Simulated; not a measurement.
Bands of Ba

```
CELL_PARAMETERS angstrom
0.00000 3.23267 3.23267
3.23267 0.00000 3.23267
3.23267 3.23267 0.00000
ATOMIC_POSITIONS crystal
Ba 0.00000 0.00000 0.00000
```

The cell is the one relaxed in the Materials Project (mp-10679), not relaxed further here; entries there can be hypothetical.

Spin–orbit coupling is left out, though it moves levels of the heavy atoms by tenths of an eV or more.

Theory: DFT, r2SCAN, all-electron LAPW, scalar-relativistic.

The runs use a Γ-centred 9×9×9 k mesh, Fermi–Dirac smearing of 0.05 eV, basis error target 0.25 meV/atom, no spin polarisation.

Points in fractions of the reciprocal vectors of this cell: Γ (0, 0, 0), X (0.5, 0, 0.5), U (0.625, 0.25, 0.625), K (0.375, 0.375, 0.75), L (0.5, 0.5, 0.5), W (0.5, 0.25, 0.75). The path joins them by straight lines in the order Γ–X–U–K–Γ–L–W–X; legs that retrace an earlier one aren't tabulated. Energies are in eV from the Fermi level.

**Question.** Metal or insulator at this level of theory?

**Answer.** No gap opens: metallic or semimetallic.

**Question.** Tabulate bands 6 to 12, counted from the lowest band of the run, along the path.

**Answer.** 
```
k (1/Å)  point  band 6  band 7  band 8  band 9  band 10  band 11  band 12
   0.00      Γ  -30.12  -14.71  -14.71  -14.71    -2.95     1.89     1.89
   0.14         -30.12  -14.73  -14.71  -14.71    -2.84     1.70     1.95
   0.28         -30.11  -14.78  -14.73  -14.73    -2.50     1.28     2.13
   0.42         -30.10  -14.85  -14.76  -14.76    -2.00     0.82     1.93
   0.56         -30.09  -14.93  -14.79  -14.79    -1.44     0.43     1.45
   0.69         -30.09  -15.00  -14.82  -14.82    -1.02     0.13     1.33
   0.83         -30.08  -15.05  -14.83  -14.83    -0.88    -0.06     1.56
   0.97      X  -30.08  -15.06  -14.84  -14.84    -0.86    -0.12     1.75
   1.02         -30.08  -15.06  -14.84  -14.84    -0.85    -0.11     1.73
   1.07         -30.08  -15.06  -14.85  -14.84    -0.81    -0.09     1.67
   1.12         -30.08  -15.05  -14.86  -14.84    -0.75    -0.05     1.59
   1.17         -30.08  -15.04  -14.87  -14.83    -0.67     0.00     1.48
   1.22         -30.08  -15.03  -14.89  -14.83    -0.57     0.05     1.37
   1.27         -30.08  -15.02  -14.91  -14.82    -0.46     0.09     1.25
   1.32      U  -30.08  -15.00  -14.93  -14.81    -0.33     0.12     1.13
   1.40         -30.08  -14.99  -14.93  -14.81    -0.24     0.14     1.04
   1.49         -30.08  -14.99  -14.93  -14.82    -0.14     0.20     0.90
   1.57         -30.08  -14.98  -14.93  -14.82    -0.07     0.28     0.77
   1.66         -30.08  -14.98  -14.93  -14.82    -0.07     0.28     0.77
   1.74         -30.08  -14.99  -14.93  -14.82    -0.14     0.20     0.90
   1.83         -30.08  -14.99  -14.93  -14.81    -0.24     0.14     1.04
   1.91      K  -30.08  -15.00  -14.93  -14.81    -0.33     0.12     1.13
   2.06         -30.08  -14.97  -14.95  -14.79    -0.04     0.13     0.84
   2.21         -30.09  -14.99  -14.89  -14.76    -0.55     0.66     0.70
   2.35         -30.09  -14.96  -14.83  -14.74    -1.22     0.72     1.22
   2.50         -30.10  -14.89  -14.78  -14.72    -1.89     0.93     1.73
   2.65         -30.11  -14.80  -14.74  -14.71    -2.45     1.29     1.99
   2.79         -30.12  -14.73  -14.71  -14.71    -2.82     1.69     1.95
   2.94      Γ  -30.12  -14.71  -14.71  -14.71    -2.95     1.89     1.89
   3.06         -30.12  -14.73  -14.71  -14.71    -2.86     1.75     1.93
   3.18         -30.11  -14.78  -14.72  -14.72    -2.61     1.44     2.01
   3.30         -30.11  -14.86  -14.73  -14.73    -2.23     1.11     2.05
   3.42         -30.10  -14.95  -14.74  -14.74    -1.77     0.85     1.96
   3.54         -30.09  -15.02  -14.75  -14.75    -1.35     0.71     1.83
   3.66         -30.09  -15.07  -14.75  -14.75    -1.06     0.70     1.73
   3.78      L  -30.09  -15.09  -14.76  -14.76    -0.97     0.72     1.69
   3.88         -30.09  -15.08  -14.77  -14.76    -0.91     0.66     1.61
   3.98         -30.09  -15.07  -14.79  -14.77    -0.73     0.52     1.41
   4.08         -30.08  -15.05  -14.83  -14.78    -0.46     0.33     1.18
   4.18         -30.08  -15.02  -14.88  -14.80    -0.13     0.13     0.95
   4.27         -30.08  -14.99  -14.92  -14.82    -0.03     0.21     0.78
   4.37         -30.08  -14.97  -14.94  -14.84    -0.13     0.50     0.67
   4.47      W  -30.08  -14.95  -14.95  -14.85    -0.17     0.63     0.63
   4.54         -30.08  -14.98  -14.93  -14.85    -0.22     0.45     0.83
   4.61         -30.08  -15.00  -14.91  -14.85    -0.35     0.28     1.04
   4.68         -30.08  -15.02  -14.88  -14.84    -0.50     0.14     1.25
   4.75         -30.08  -15.04  -14.87  -14.84    -0.65     0.03     1.44
   4.82         -30.08  -15.05  -14.85  -14.84    -0.76    -0.05     1.60
   4.89         -30.08  -15.06  -14.84  -14.84    -0.84    -0.10     1.71
   4.96      X  -30.08  -15.06  -14.84  -14.84    -0.86    -0.12     1.75
```

The run behind this took 9.1 s on one thread (processor not recorded). Launch command: `dft run input.yaml --threads 1 --pin off --max-ram 2048MiB --backend cpu --events-out ev --progress --plain --runs-dir out`. The program was a development build.
